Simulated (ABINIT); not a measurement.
# SiC (Moissanite 3C) (F-43m) in ABINIT: further runs

Aim: see how the results for SiC (Moissanite 3C) move with the level of theory and the settings. Levels: PBEsol, PBE, LDA. Tasks: single point, relaxation of cell and atoms.

All numbers are computed with ABINIT 10.8.3 (patched build); they aren't measurements. Logs are shortened: lines on timing, memory, paths and dates and some standing lists are left out, and cuts for length are marked. The log counts tension as positive stress, the text compression.

**The experiment to reproduce.**

From “Insight into the structural, elastic and electronic properties of a new orthorhombic 6O-SiC polytype”, 2020, pmc:7200658, for a bulk crystal of SiC: band gap 2.4 eV (indirect).

How close the calculation comes is told below.

## 1. The structure

The structure is cubic, space group F-43m (No. 216). Conventional cell: a = 4.358 Å, b = 4.358 Å, c = 4.358 Å, α = 90.00°, β = 90.00°, γ = 90.00°. Si (site symmetry -43m) is surrounded by 4 C at 1.89 Å. C (site symmetry -43m) is surrounded by 4 Si at 1.89 Å.

## 2. Single point, PBEsol

File run.abi:

```
# Pseudopotentials
pp_dirpath "./"
pseudos "Si.upf, C.upf"

# Structure
acell 3.0815713524 3.0815713524 3.0815713524 Angstrom
rprim
     0.0000000000     0.7071067812     0.7071067812
     0.7071067812     0.0000000000     0.7071067812
     0.7071067812     0.7071067812     0.0000000000
ntypat 2
znucl 14 6
natom 2
typat 1 2
xred
     0.0000000000     0.0000000000     0.0000000000
     0.7500000000     0.7500000000     0.7500000000

# Plane-wave basis
ecut 37.0

# k points
kptopt 1
ngkpt 8 8 8
nshiftk 1
shiftk 0.0 0.0 0.0

# Exchange and correlation
ixc -116133

# Bands and occupations
nband 8
occopt 3
tsmear 0.00183747

# SCF cycle
nstep 100
tolvrs 1.0e-10

# Output
iomode 3
prtwf 0
prtden 0
prteig 0
prtebands 0
```

Potentials or basis: PseudoDojo NC SR PBEsol v0.4.1 standard.

The run is started by

```console
$ abinit run.abi > log 2>&1
```

run.abo:

```text
.Version 10.8.3 of ABINIT
 Symmetries : space group F-4 3 m (#216); Bravais cF (face-center cubic)
================================================================================
 Values of the parameters that define the memory need of the present run
     intxc =       0    ionmov =       0      iscf =       7    lmnmax =       6
     lnmax =       6     mgfft =      32  mpssoang =       3    mqgrid =    3001
     natom =       2  nloc_mem =       1    nspden =       1   nspinor =       1
    nsppol =       1      nsym =      24    n1xccc =    2501    ntypat =       2
    occopt =       3   xclevel =       2
       mpw =        1514          nfft =       32768          nkpt =          29
================================================================================
================================================================================

--------------------------------------------------------------------------------
------------- Echo of variables that govern the present computation ------------
--------------------------------------------------------------------------------
 -outvars: echo values of preprocessed input variables --------
            acell      5.8233258935E+00  5.8233258935E+00  5.8233258935E+00 Bohr
              amu      2.80855000E+01  1.20110000E+01
             ecut      3.70000000E+01 Hartree
              ixc     -116133
         kptrlatt        8    0    0      0    8    0      0    0    8
          kptrlen      4.65866071E+01
            natom           2
            nband           8
            ngfft          32      32      32
             nkpt          29
            nstep         100
             nsym          24
           ntypat           2
           occopt           3
           prtden           0
        prtebands           0
           prteig           0
            prtwf           0
            rprim      0.0000000000E+00  7.0710678120E-01  7.0710678120E-01
                       7.0710678120E-01  0.0000000000E+00  7.0710678120E-01
                       7.0710678120E-01  7.0710678120E-01  0.0000000000E+00
          spgroup         216
           tolvrs      1.00000000E-10
           tsmear      1.83747000E-03 Hartree
            typat      1  2
           xangst      0.0000000000E+00  0.0000000000E+00  0.0000000000E+00
                       3.2685000001E+00  3.2685000001E+00  3.2685000001E+00
            xcart      0.0000000000E+00  0.0000000000E+00  0.0000000000E+00
                       6.1765698426E+00  6.1765698426E+00  6.1765698426E+00
             xred      0.0000000000E+00  0.0000000000E+00  0.0000000000E+00
                       7.5000000000E-01  7.5000000000E-01  7.5000000000E-01
            znucl       14.00000    6.00000

================================================================================

 chkinp: Checking input parameters for consistency.

================================================================================
== DATASET  1 ==================================================================

--- !DatasetInfo
iteration_state: {dtset: 1, }
dimensions: {natom: 2, nkpt: 29, mband: 8, nsppol: 1, nspinor: 1, nspden: 1, mpw: 1514, }
cutoff_energies: {ecut:  37.0, pawecutdg:  -1.0, }
electrons: {nelect:   8.00000000E+00, charge:   0.00000000E+00, occopt:   3.00000000E+00, tsmear:   1.83747000E-03, }
meta: {optdriver: 0, ionmov: 0, optcell: 0, iscf: 7, paral_kgb: 0, }
...

 Real(R)+Recip(G) space primitive vectors, cartesian coordinates (Bohr,Bohr^-1):
 R(1)=  0.0000000  4.1177132  4.1177132  G(1)= -0.1214266  0.1214266  0.1214266
 R(2)=  4.1177132  0.0000000  4.1177132  G(2)=  0.1214266 -0.1214266  0.1214266
 R(3)=  4.1177132  4.1177132  0.0000000  G(3)=  0.1214266  0.1214266 -0.1214266
 Unit cell volume ucvol=  1.3963629E+02 bohr^3
 Angles (23,13,12)=  6.00000000E+01  6.00000000E+01  6.00000000E+01 degrees

 getcut: wavevector=  0.0000  0.0000  0.0000  ngfft=  32  32  32
         ecut(hartree)=     37.000   => boxcut(ratio)=   2.00684

--- Pseudopotential description ------------------------------------------------
- pspini: atom type   1  psp file is ./Si.upf
12 -116133 2 -1 1510                          pspcod,pspxc,lmax,lloc,mmax
     nproj     2     2     2

- pspini: atom type   2  psp file is ./C.upf
12 -116133 1 -1 1248                          pspcod,pspxc,lmax,lloc,mmax
     nproj     2     2     0

   9.77102321E+01                                ecore*ucvol(ha*bohr**3)
--------------------------------------------------------------------------------

================================================================================

--- !BeginCycle
iteration_state: {dtset: 1, }
solver: {iscf: 7, nstep: 100, nline: 4, wfoptalg: 0, }
tolerances: {tolvrs: 1.00E-10, }
...

     iter   Etot(hartree)      deltaE(h)  residm     vres2
 ETOT  1  -10.155346148902    -1.016E+01 1.176E-01 3.655E+02
 ETOT  2  -10.215881630855    -6.054E-02 1.486E-02 1.560E+02
 ETOT  3  -10.255888817463    -4.001E-02 3.413E-03 1.695E-01
 ETOT  4  -10.255926554114    -3.774E-05 1.597E-03 1.669E-03
 ETOT  5  -10.255926684476    -1.304E-07 3.524E-04 7.512E-05
 ETOT  6  -10.255926691538    -7.062E-09 2.789E-04 3.195E-07
 ETOT  7  -10.255926691553    -1.534E-11 1.208E-04 5.748E-09
 ETOT  8  -10.255926691554    -9.575E-13 1.004E-04 2.458E-10
 ETOT  9  -10.255926691554    -6.040E-14 4.211E-05 5.998E-13

 At SCF step    9       vres2   =  6.00E-13 < tolvrs=  1.00E-10 =>converged.

 Cartesian components of stress tensor (hartree/bohr^3)
  sigma(1 1)=  1.28969857E-05  sigma(3 2)=  0.00000000E+00
  sigma(2 2)=  1.28969857E-05  sigma(3 1)=  0.00000000E+00
  sigma(3 3)=  1.28969857E-05  sigma(2 1)=  0.00000000E+00

--- !ResultsGS
iteration_state: {dtset: 1, }
comment   : Summary of ground state results
lattice_vectors:
- [  0.0000000,   4.1177132,   4.1177132, ]
- [  4.1177132,   0.0000000,   4.1177132, ]
- [  4.1177132,   4.1177132,   0.0000000, ]
lattice_lengths: [   5.82333,    5.82333,    5.82333, ]
lattice_angles: [ 60.000,  60.000,  60.000, ] # degrees, (23, 13, 12)
lattice_volume:   1.3963629E+02
convergence: {deltae: -6.040E-14, res2:  5.998E-13, residm:  4.211E-05, diffor: null, }
etotal    :  -1.02559267E+01
entropy   :   0.00000000E+00
fermie    :   2.82440408E-01
cartesian_stress_tensor: # hartree/bohr^3
- [  1.28969857E-05,   0.00000000E+00,   0.00000000E+00, ]
- [  0.00000000E+00,   1.28969857E-05,   0.00000000E+00, ]
- [  0.00000000E+00,   0.00000000E+00,   1.28969857E-05, ]
pressure_GPa:  -3.7944E-01
xred      :
- [  0.0000E+00,   0.0000E+00,   0.0000E+00, Si]
- [  7.5000E-01,   7.5000E-01,   7.5000E-01,  C]
cartesian_forces: # hartree/bohr
- [ -2.55436569E-31,  -2.55436569E-31,   7.66309708E-31, ]
- [  2.55436569E-31,   2.55436569E-31,  -7.66309708E-31, ]
force_length_stats: {min:   8.47187258E-31, max:   8.47187258E-31, mean:   8.47187258E-31, }
...

 Integrated electronic density in atomic spheres:
 ------------------------------------------------
 Atom  Sphere_radius  Integrated_density
    1        2.00000          1.92896634
    2        2.00000          4.21137165
================================================================================

 ----iterations are completed or convergence reached----

 Mean square residual over all n,k,spin=   29.003E-08; max=  42.113E-06
 reduced coordinates (array xred) for    2 atoms
       0.000000000000      0.000000000000      0.000000000000
       0.750000000000      0.750000000000      0.750000000000
 rms dE/dt=  2.9750E-30; max dE/dt=  4.2073E-30; dE/dt below (all hartree)
    1       0.000000000000      0.000000000000      0.000000000000
    2       0.000000000000      0.000000000000     -0.000000000000

 cartesian coordinates (angstrom) at end:
    1      0.00000000000000     0.00000000000000     0.00000000000000
    2      3.26850000005054     3.26850000005054     3.26850000005054

 cartesian forces (hartree/bohr) at end:
    1     -0.00000000000000    -0.00000000000000     0.00000000000000
    2      0.00000000000000     0.00000000000000    -0.00000000000000
 frms,max,avg= 4.8912379E-31 7.6630971E-31   0.000E+00  0.000E+00  0.000E+00 h/b

 cartesian forces (eV/Angstrom) at end:
    1     -0.00000000000000    -0.00000000000000     0.00000000000000
    2      0.00000000000000     0.00000000000000    -0.00000000000000
 frms,max,avg= 2.5151757E-29 3.9405230E-29   0.000E+00  0.000E+00  0.000E+00 e/A
 length scales=  5.823325893479  5.823325893479  5.823325893479 bohr
              =  3.081571352400  3.081571352400  3.081571352400 angstroms
 Fermi (or HOMO) energy (hartree) =   0.28244   Average Vxc (hartree)=  -0.42012
 Eigenvalues (hartree) for nkpt=  29  k points:
 kpt#   1, nband=  8, wtk=  0.00195, kpt=  0.0000  0.0000  0.0000 (reduced coord)
  -0.30778    0.25946    0.25946    0.25946    0.48631    0.52535    0.52535    0.52535
      occupation numbers for kpt#   1
   2.00000    1.99999    1.99999    1.99999    0.00000    0.00000    0.00000    0.00000
 prteigrs : prtvol=0 or 1, do not print more k-points.

--- !EnergyTerms
iteration_state     : {dtset: 1, }
comment             : Components of total free energy in Hartree
kinetic             :  5.86836504228591E+00
hartree             :  1.14619057963735E+00
xc                  : -3.75332141055157E+00
Ewald energy        : -1.04656108773520E+01
psp_core            :  6.99748146229056E-01
local_psp           : -4.05130551323551E+00
non_local_psp       :  3.00007344208682E-01
internal            : -1.02559266887781E+01
'-kT*entropy'       : -2.77595326922093E-09
total_energy        : -1.02559266915541E+01
total_energy_eV     : -2.79077982514344E+02
band_energy         :  3.35456591502690E-01
...

 Cartesian components of stress tensor (hartree/bohr^3)
  sigma(1 1)=  1.28969857E-05  sigma(3 2)=  0.00000000E+00
  sigma(2 2)=  1.28969857E-05  sigma(3 1)=  0.00000000E+00
  sigma(3 3)=  1.28969857E-05  sigma(2 1)=  0.00000000E+00

-Cartesian components of stress tensor (GPa)         [Pressure= -3.7944E-01 GPa]
- sigma(1 1)=  3.79442421E-01  sigma(3 2)=  0.00000000E+00
- sigma(2 2)=  3.79442421E-01  sigma(3 1)=  0.00000000E+00
- sigma(3 3)=  3.79442421E-01  sigma(2 1)=  0.00000000E+00

== END DATASET(S) ==============================================================
================================================================================

 -outvars: echo values of variables after computation  --------
            acell      5.8233258935E+00  5.8233258935E+00  5.8233258935E+00 Bohr
           etotal     -1.0255926692E+01
            fcart     -2.5543656927E-31 -2.5543656927E-31  7.6630970780E-31
                       2.5543656927E-31  2.5543656927E-31 -7.6630970780E-31
            rprim      0.0000000000E+00  7.0710678120E-01  7.0710678120E-01
                       7.0710678120E-01  0.0000000000E+00  7.0710678120E-01
                       7.0710678120E-01  7.0710678120E-01  0.0000000000E+00
           strten      1.2896985744E-05  1.2896985744E-05  1.2896985744E-05
                       0.0000000000E+00  0.0000000000E+00  0.0000000000E+00
           xangst      0.0000000000E+00  0.0000000000E+00  0.0000000000E+00
                       3.2685000001E+00  3.2685000001E+00  3.2685000001E+00
             xred      0.0000000000E+00  0.0000000000E+00  0.0000000000E+00
                       7.5000000000E-01  7.5000000000E-01  7.5000000000E-01
 Calculation completed.
```

It took 9.5 s on 1 thread of Arm Neoverse V1, shared host; peak memory 0.06 GiB.

Results:

| Item | Value |
| --- | --- |
| Free energy | -279.0780 eV |
| Pressure | -0.4 GPa |
| Band gap on the k mesh | 1.24 eV, indirect (least direct gap 4.46 eV) |
| Valence electrons inside the program's atomic spheres | Si 1.93; C 4.21 |

Levels at points of the mesh, in eV from the valence-band top:
```
           k point  band 2  band 3  band 4  band 5  band 6  band 7
(0.00, 0.00, 0.00)    0.00    0.00    0.00    6.17    7.24    7.24
(0.50, 0.00, 0.00)   -8.61   -1.06   -1.06    5.36    7.14    7.14
(0.50, 0.50, 0.00)   -7.85   -3.22   -3.22    1.24    4.20   13.92
```

## 3. Single point, PBE

run.abi: that of step 2 with these lines changed.

```diff
@@ -14,5 +14,5 @@
 typat 1 2
-xred
+xcart
      0.0000000000     0.0000000000     0.0000000000
-     0.7500000000     0.7500000000     0.7500000000
+     6.1765698383     6.1765698383     6.1765698383
 
@@ -28,3 +28,3 @@
 # Exchange and correlation
-ixc -116133
+ixc 11
 
@@ -33,3 +33,3 @@
 occopt 3
-tsmear 0.00183747
+tsmear 0.05 eV
 
@@ -42,4 +42,9 @@
 prtwf 0
-prtden 0
 prteig 0
 prtebands 0
+enunit 2
+prtden 1
+prtvha 1
+prtvclmb 1
+prtpot 1
+prtelf 1
```

Potentials or basis: PseudoDojo NC SR PBE v0.4.1 standard.

The run is started by

```console
$ abinit run.abi > log 2>&1
```

Wall time 9.7 s (1 thread of Arm Neoverse V1, shared host); peak memory 0.06 GiB.

It converged, with:

| Quantity | Value |
| --- | --- |
| Free energy | -279.4552 eV |
| Pressure | 3.0 GPa |
| Band gap on the k mesh | 1.36 eV, indirect (least direct gap 4.55 eV) |
| Valence electrons inside the program's atomic spheres | Si 1.93; C 4.23 |

Levels at points of the mesh, in eV from the valence-band top:
```csv
k point,band 2,band 3,band 4,band 5,band 6,band 7
"(0.00, 0.00, 0.00)",0.00,0.00,0.00,6.22,7.31,7.31
"(0.50, 0.00, 0.00)",-8.54,-1.05,-1.05,5.43,7.23,7.23
"(0.50, 0.50, 0.00)",-7.80,-3.19,-3.19,1.36,4.33,14.00
```

(Continued in part 2 of 2.)
